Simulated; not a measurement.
Set up this calculation, as the native input.

- Task: relaxation of cell and atoms
- Functional: PBEsol
- Potentials or basis: built-in PAW
- Cutoff: 420 eV (not typed: the program's choice for these potentials)
- k mesh: 8 × 8 × 8
- Occupations: fermi-dirac, width 0.05 eV
- Spin: no spin polarisation

LaGe3Ir:

```xyz
5
Lattice="-2.2236 2.2236 5.0518 2.2236 -2.2236 5.0518 2.2236 2.2236 -5.0518" Properties=species:S:1:pos:R:3 pbc="T T T"
Ir    0.0000    0.0000    2.4124
La    0.0000    0.0000    5.8452
Ge    0.0000    0.0000    0.0049
Ge    0.0000    2.2236    3.4618
Ge    2.2236    0.0000    3.4618
```

The cell is a database's computed one.

The input as run:

input.yaml

```yaml
crystal:
  lattice:
    - [-2.2236166581, 2.2236166581, 5.0517630417]
    - [2.2236166581, -2.2236166581, 5.0517630417]
    - [2.2236166581, 2.2236166581, -5.0517630417]
  atoms:
    - { symbol: Ir, position: [0.23877015, 0.23877015, 0.0] }
    - { symbol: La, position: [0.57852601, 0.57852601, 0.0] }
    - { symbol: Ge, position: [0.00048547, 0.00048547, 0.0] }
    - { symbol: Ge, position: [0.84262793, 0.34262793, 0.5] }
    - { symbol: Ge, position: [0.34262793, 0.84262793, 0.5] }
hamiltonian:
  xc: pbesol
  pseudopotentials: { kind: paw }
kpoints:
  mp_grid: { grid: [8, 8, 8] }
scf:
  occupations: { method: fermi_dirac, width: 0.05 }
output:
  forces: true
  stress: true
  eigenvalues: true
relax:
  f_tol: 0.01
  max_steps: 40
  cell: { stress_tol: 0.05 }
```

Potentials or basis: built-in PAW.

The run is started by

```console
$ dft run input.yaml --threads 2 --pin off --max-ram 5632MiB --backend cpu --events-out ev --progress --plain --runs-dir out
```

Results of the run:

```
Relaxed volume                         : 19.56 Å³/atom
Relaxed cell                           : a = 5.914 Å, b = 5.914 Å, c = 5.914 Å, α = 136.20°, β = 136.20°, γ = 63.67°
Space group after relaxing (to 0.05 Å) : I4mm (No. 107)
Energy gained by relaxing              : 3.2 meV/atom
Ionic steps                            : 5
Pressure after relaxing                : 0.0 GPa
Band gap on the k mesh                 : none (metal or under the smearing width)
```

Caveat: the plane-wave basis is chosen anew once the cell has moved, so the energies of steps on either side of that aren't comparable; the PAW data sets come from PBE, with cores solved anew for the run's functional, which leaves a small shift of forces and pressure.

Run time: 37 s on 2 threads of Intel(R) Xeon(R) 6975P-C (Granite Rapids) (shared host), peak memory 0.55 GiB.
